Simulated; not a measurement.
What does this script print? It uses an electronic-structure code through its Python package.

`drho.py`:
```python
"""Density difference of LuSe against its sublattices."""

import argparse

import dft as az
import numpy as np

parser = argparse.ArgumentParser(description="Density difference of LuSe against its sublattices.")
parser.add_argument("--smearing-width", type=float, default=0.1, help="smearing width (eV)")
parser.add_argument("--ecut", type=float, required=True, help="plane-wave cutoff (eV)")
parser.add_argument("--kgrid", type=int, nargs=3, required=True, help="k-point sampling")
args = parser.parse_args()

vectors0 = np.array([
    [0.0, 2.788, 2.788],
    [2.788, 0.0, 2.788],
    [2.788, 2.788, 0.0],
])
sites = [
    ("Lu", (0.0, 0.0, 0.0)),
    ("Se", (0.5, 0.5, 0.5)),
]


def make_crystal(cell):
    crystal = az.Crystal(lattice=az.Lattice.of(cell))
    for symbol, position in sites:
        crystal = crystal.atom(symbol, position)
    return crystal

# same cell, cutoff and mesh for the crystal and its parts
def solve(crystal):
    return (
        crystal.calculation()
        .functional(az.Functional.LDA)
        .occupations(az.OccupationsMethod.FERMI_DIRAC, width=args.smearing_width)
        .basis(args.ecut, grid_basis="typed")
        .kpoints(*args.kgrid)
        .density()
        .run(threads=1)
    )


whole = solve(make_crystal(vectors0))
difference = whole.density().channels[0].density_e_per_ang3.copy()
binding = whole.report["free_energy_ev"]
for element in ["Lu", "Se"]:
    part = az.Crystal(lattice=az.Lattice.of(vectors0))
    for symbol, position in sites:
        if symbol == element:
            part = part.atom(symbol, position)
    alone = solve(part)
    difference -= alone.density().channels[0].density_e_per_ang3
    binding -= alone.report["free_energy_ev"]
    print(f"{element} sublattice: {alone.report['n_electrons']:g} electrons, {alone.report['n_iterations']} iterations")

voxel = abs(np.linalg.det(vectors0)) / difference.size
print(f"energy of the crystal less its unpolarised sublattices: {binding / len(sites):.4f} eV/atom")
print(f"net charge of the difference {difference.sum() * voxel:.5f} e, charge rearranged {0.5 * np.abs(difference).sum() * voxel:.3f} e")
print(f"extremes {difference.min():.4f} and {difference.max():.4f} e/A^3")
for (symbol, position) in sites:
    index = tuple(int(round(p * n)) % n for p, n in zip(position, difference.shape))
    print(f"  change of the pseudo-density at the grid point nearest {symbol}: {difference[index]:+.4f} e/A^3")
profile = difference.mean(axis=(0, 1))
print("planar mean along the third vector:", np.round(profile[:: max(len(profile) // 12, 1)], 4))
```

```console
$ python drho.py --ecut 460.0 --kgrid 9 9 9
Lu sublattice: 25 electrons, 9 iterations
Se sublattice: 16 electrons, 6 iterations
energy of the crystal less its unpolarised sublattices: -3.2562 eV/atom
net charge of the difference 0.00000 e, charge rearranged 0.385 e
extremes -0.0991 and 0.0571 e/A^3
  change of the pseudo-density at the grid point nearest Lu: -0.0987 e/A^3
  change of the pseudo-density at the grid point nearest Se: -0.0991 e/A^3
planar mean along the third vector: [-0.0102 -0.0073 -0.0008  0.0053  0.0074  0.0049 -0.0001 -0.0041 -0.0041
 -0.0001  0.0049  0.0074  0.0053 -0.0008 -0.0073]
```

Caveats:
- The mesh is modest for a metal, so energies can be off by several to tens of meV an atom and pressures by half a GPa or more; differences at equal mesh fare better.
- Densities and potentials on the grid are those of the valence electrons, and inside the cores they hang on the potentials used.
- The structure is a deposited one; some such entries were measured under pressure or heat, so a shift against it needn't be the functional's error alone.
- Charge moved counts every rearrangement, bonding and polarisation too, and is no transfer between atoms; the bare sublattices are artificial references. Values near the nuclei depend on the potentials.
- Finished in 5.8 s on 1 thread of Arm Neoverse V2, with other jobs on the host, peak memory 0.41 GiB.
